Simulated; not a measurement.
CsAu:

```
Au Cs
1.0
     4.25800    0.00000    0.00000
     0.00000    4.25800    0.00000
     0.00000    0.00000    4.25800
Au Cs
1 1
Direct
  0.00000 0.00000 0.00000
  0.50000 0.50000 0.50000
```

| Property | Result |
| --- | --- |
| Program | unnamed code |
| Task | single point |
| Functional | PBE |
| Potentials or basis | all-electron LAPW, scalar-relativistic |
| Cutoff | 123 eV (chosen from the basis error) |
| Basis error allowed | 0.001 eV/atom |
| k mesh | 6 × 6 × 6 |
| Occupations | fermi-dirac, width 0.05 eV |
| Spin | no spin polarisation |

On this cell: pressure 1.0 GPa; largest force zero by symmetry; band gap on the k mesh 0.97 eV, indirect (least direct gap 1.58 eV).

The same run follows on a disturbed copy (atoms moved at random, drawn with an rms of 0.05 Å):

```xyz
2
Lattice="4.2580 0.0000 0.0000 0.0000 4.2580 0.0000 0.0000 0.0000 4.2580" Properties=species:S:1:pos:R:3 pbc="T T T"
Au   -0.0401   -0.0212    0.0146
Cs    2.1362    2.1537    2.0852
```

What does the disturbed cell give?

The energy moves by +1.8 meV/atom; pressure 1.0 GPa; largest force 0.083 eV/Å; band gap on the k mesh 0.99 eV, indirect (least direct gap 1.59 eV).

Forces on the atoms (eV/Å):
```
Au   0.045  0.043 -0.055
Cs  -0.045 -0.043  0.055
```

Caveats: spin-orbit coupling is left out, which moves the levels of the heavy elements.

A k mesh can miss the band edges.

Of two timed runs behind this (PBE single point; inputs of 2 atoms), the shorter needed 11 s of wall time and the longer 53 s, on one thread of Intel Xeon Platinum 8375C (Ice Lake). Launch command: `dft run input.yaml --threads 1 --pin off --max-ram 3072MiB --backend cpu --events-out ev --progress --plain --runs-dir out`. The hosts were shared, so the times are rough. The program was a development build.
